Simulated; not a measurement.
## ScIr (Pm-3m)

Level of theory: DFT r2SCAN, scalar-relativistic, plane waves, PAW.

Plane waves to 500 eV, a k mesh through Γ of 14×14×14 on the computed 2-atom cell and Gaussian smearing (0.10 eV); no spin polarisation.

The structure is relaxed at this level of theory with its symmetry kept. Whether it is the stable form of this composition wasn't checked.

```cif
data_structure
_symmetry_space_group_name_H-M 'P 1'
_symmetry_Int_Tables_number 1
_cell_length_a 3.2120
_cell_length_b 3.2120
_cell_length_c 3.2120
_cell_angle_alpha 90.000
_cell_angle_beta 90.000
_cell_angle_gamma 90.000
_cell_volume 33.14
loop_
_atom_site_label
_atom_site_type_symbol
_atom_site_fract_x
_atom_site_fract_y
_atom_site_fract_z
_atom_site_occupancy
Sc1 Sc 0.50000 0.50000 0.50000 1
Ir1 Ir 0.00000 0.00000 0.00000 1
```

```
Space group                                       : Pm-3m (No. 221)
Volume per atom                                   : 111.8 bohr³
Generalised Kohn–Sham band gap                    : none (metal)
Density of states at the Fermi level              : 0.28 states/eV per cell
Löwdin character within 0.5 eV of the Fermi level : Ir 5d 55 %, Sc 3d 24 %, Ir 6s 9 %, unprojected 8 %
Bulk modulus                                      : 180 GPa
Its pressure derivative                           : 4.4
Bader charges (e)                                 : Sc (1 in the cell) 1.64, Ir (1 in the cell) -1.64
```

Spin-orbit coupling is left out, which matters for the bands of heavy elements.

Wall times with 2 atoms in the input, where recorded: r2SCAN single point (5 runs), 4.1 to 20 s each; r2SCAN cell relaxation, 22 s. They ran on one thread of Intel Xeon 6975P-C (Granite Rapids). Launch command: `dft run input.yaml --threads 1 --pin off --max-ram 2560MiB --backend cpu --events-out ev --progress --plain --runs-dir out`. This isn't a like-for-like benchmark. The hosts were shared with other jobs. The program was a development build.
